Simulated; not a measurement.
# BePd: ab initio molecular dynamics

The calculation used an electronic-structure code, DFT PBE, scalar-relativistic, plane waves, PAW. Settings: plane waves to 420 eV, k-mesh 2×2×2 (shifted by 0.5, 0.5, 0.5 steps), Fermi–Dirac smearing 0.22 eV. The mesh is coarse. No spin polarisation.

16 atoms, starting at 1.10 times the perfect crystal's volume (space group Pm-3m, the cell as given, not relaxed at this level); constant energy, velocities drawn at 2600 K, fixed cell; 82 steps of 0.75 fs. The run is short and not equilibrated. The crystal has no gap, and so coarse a mesh can leave errors of tens of meV/atom and of a GPa or more.

First frame:

```
Be Pd
1.0
     0.00000    0.00000   -5.80761
     0.00000   -5.80761    0.00000
    -5.80761    0.00000    0.00000
Be Pd
8 8
Direct
  0.50000 0.50000 0.50000
  0.00000 0.50000 0.50000
  0.50000 0.00000 0.50000
  0.00000 0.00000 0.50000
  0.50000 0.50000 0.00000
  0.00000 0.50000 0.00000
  0.50000 0.00000 0.00000
  0.00000 0.00000 0.00000
  0.25000 0.25000 0.25000
  0.75000 0.25000 0.25000
  0.25000 0.75000 0.25000
  0.75000 0.75000 0.25000
  0.25000 0.25000 0.75000
  0.75000 0.25000 0.75000
  0.25000 0.75000 0.75000
  0.75000 0.75000 0.75000
```

- Mean temperature over the second half: 1208 K
- Mean pressure over the second half (kinetic part included): -1.1 GPa
- Mean potential energy above the perfect crystal (as given, at volume ratio 1; besides heat the difference comes from the volume, 10 % larger, and the crystal's own pressure of 3.4 GPa; the free energy holds the electrons' entropy): 200 meV/atom
- Drift of the conserved energy over the run: 0.032 meV/atom
- Mean-square drift of Be from first to last step (mean shift of all atoms removed): 0.11 Å²
- Mean-square drift of Pd from first to last step (mean shift of all atoms removed): 0.11 Å²

Pair distribution functions g(r), second half of the run, up to half the cell's height:

| r (Å) | Be-Be | Be-Pd | Pd-Pd |
| --- | --- | --- | --- |
| 1.95 | 0.0 | 0.0 | 0.0 |
| 2.05 | 0.0 | 0.2 | 0.0 |
| 2.15 | 0.0 | 1.1 | 0.0 |
| 2.25 | 0.1 | 2.7 | 0.0 |
| 2.35 | 0.5 | 4.3 | 0.0 |
| 2.45 | 1.1 | 4.8 | 0.5 |
| 2.55 | 1.9 | 4.0 | 1.0 |
| 2.65 | 1.4 | 3.0 | 1.5 |
| 2.75 | 2.1 | 2.4 | 2.4 |
| 2.85 | 0.5 | 1.1 | 1.8 |

Along the run (potential energy from its first value; pressure with the kinetic part):

| t (fs) | T (K) | ΔE_pot (meV/atom) | P (GPa) |
| --- | --- | --- | --- |
| 0.0 | 2600 | 0.0 | -8.1 |
| 2.2 | 2575 | 3.0 | -8.0 |
| 4.5 | 2503 | 11.7 | -7.6 |
| 6.8 | 2385 | 26.0 | -6.9 |
| 9.0 | 2225 | 45.5 | -6.0 |
| 11.2 | 2028 | 69.4 | -5.0 |
| 13.5 | 1807 | 96.1 | -4.0 |
| 15.8 | 1581 | 123.5 | -2.9 |
| 18.0 | 1375 | 148.6 | -1.9 |
| 20.2 | 1211 | 168.4 | -1.1 |
| 22.5 | 1107 | 181.0 | -0.6 |
| 24.8 | 1068 | 185.8 | -0.3 |
| 27.0 | 1084 | 183.8 | -0.3 |
| 29.2 | 1137 | 177.3 | -0.4 |
| 31.5 | 1205 | 169.0 | -0.6 |
| 33.8 | 1268 | 161.4 | -0.9 |
| 36.0 | 1312 | 156.1 | -1.1 |
| 38.2 | 1329 | 154.0 | -1.3 |
| 40.5 | 1320 | 155.1 | -1.4 |
| 42.8 | 1290 | 158.8 | -1.4 |
| 45.0 | 1247 | 164.0 | -1.3 |
| 47.2 | 1202 | 169.5 | -1.2 |
| 49.5 | 1163 | 174.2 | -1.1 |
| 51.8 | 1135 | 177.6 | -1.0 |
| 54.0 | 1119 | 179.5 | -1.0 |
| 56.2 | 1112 | 180.4 | -0.9 |
| 58.5 | 1109 | 180.8 | -0.9 |
| 60.8 | 1105 | 181.2 | -0.8 |

Wall time of the runs with 16 atoms in the input: PBE single point, 0.72 s; PBE dynamics run, 2.3 min. They ran on 4 threads (processor not recorded). Launch command: `dft run input.yaml --threads 4 --pin off --max-ram 5120MiB --backend cpu --events-out ev --progress --plain --runs-dir out`. This isn't a like-for-like benchmark. The program was a development build.
